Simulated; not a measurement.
InGaN2 (P3m1), a sublattice moved along a line

Theory: DFT PBEsol, scalar-relativistic, plane waves, PAW. Settings: plane waves to 420 eV, k-mesh 12×12×6 (Γ-centred), Gaussian smearing 0.03 eV. No spin polarisation. Energies are free energies at this smearing, counted from the undisturbed cell; pressure is positive in compression.

The undisturbed cell (relaxed at this level; it needn't be the usual structure):

```yaml
crystal:
  lattice:
    - [3.35356, 0.00000, 0.00000]
    - [-1.67678, 2.90426, 0.00000]
    - [0.00000, 0.00000, 5.49971]
  atoms:
    - { symbol: In, position: [0.00000, 0.00000, 0.99711] }
    - { symbol: Ga, position: [0.66667, 0.33333, 0.49592] }
    - { symbol: N, position: [0.66667, 0.33333, 0.14601] }
    - { symbol: N, position: [0.00000, 0.00000, 0.60256] }
```

Every Ga atom is moved by x along the Cartesian unit vector (0.707, -0.707, 0.000); the cell and all other atoms stay fixed.

```tsv
x (Å)	ΔE (meV/cell)	force along x on the moved atoms (eV/Å)	pressure (GPa)	gap on the mesh (eV)
-0.3000	333.4	2.08	2.4	0.27
-0.1500	89.9	1.15	0.7	0.28
0.0000	0.0	0.00	0.0	0.31
0.0750	26.5	-0.73	0.2	0.30
0.2250	277.2	-2.77	2.2	0.28
0.3000	537.4	-4.23	4.2	0.29
```

Timing: 6 of the runs behind this (PBEsol single point; inputs of 4 atoms) took 9.1 to 34 s of wall time each (median 30 s), on one thread of Intel Xeon 6975P-C (Granite Rapids). Launch command: `dft run input.yaml --threads 1 --pin off --max-ram 2560MiB --backend cpu --events-out ev --progress --plain --runs-dir out`. The hosts were shared, and the program was a development build.
